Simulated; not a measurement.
MgO: the effect of functional

Crystal: MgO.

```
Mg O
1.0
     3.26308    0.00000    0.00000
    -1.63154    2.82591    0.00000
     0.00000    0.00000    4.91554
Mg O
2 2
Cartesian
  1.6315 0.9420 2.4684
  0.0000 1.8839 0.0106
  1.6315 0.9420 4.4360
  0.0000 1.8839 1.9782
```

Measurements of this composition are mostly on another form, of space group No. 225.

The cell isn't the ideal one: volume scaled by 0.96.

Alike in all runs:

| Property | Result |
| --- | --- |
| Program | unnamed code |
| Task | single point |
| Potentials or basis | all-electron LAPW, scalar-relativistic |
| Basis error allowed | 0.002 eV/atom |
| k mesh | 9 × 9 × 6 |
| Occupations | fermi-dirac, width 0.05 eV |
| Spin | no spin polarisation |

| functional | cutoff | gap on the mesh (eV) | pressure (GPa) |
| --- | --- | --- | --- |
| LDA | 342 eV (chosen from the basis error) | ? | ? |
| PBEsol | 343 eV (chosen from the basis error) | 3.57 | 5.7 |
| r2SCAN | 343 eV (chosen from the basis error) | 4.38 | 4.9 |

Task: What does the run with functional LDA give?

Result: gap on the mesh 3.59 eV; pressure 1.0 GPa.

Caveats: an odd mesh through Γ misses points on the zone boundary, where band edges often lie.

Wall times with 4 atoms in the input: LDA single point, 11 s; PBEsol single point, 12 s; r2SCAN single point, 13 s. They ran on 2 threads of AMD EPYC 7R43 (Zen 3). The times give a sense of scale, and aren't a controlled comparison. The hosts were shared, and the program was a development build.
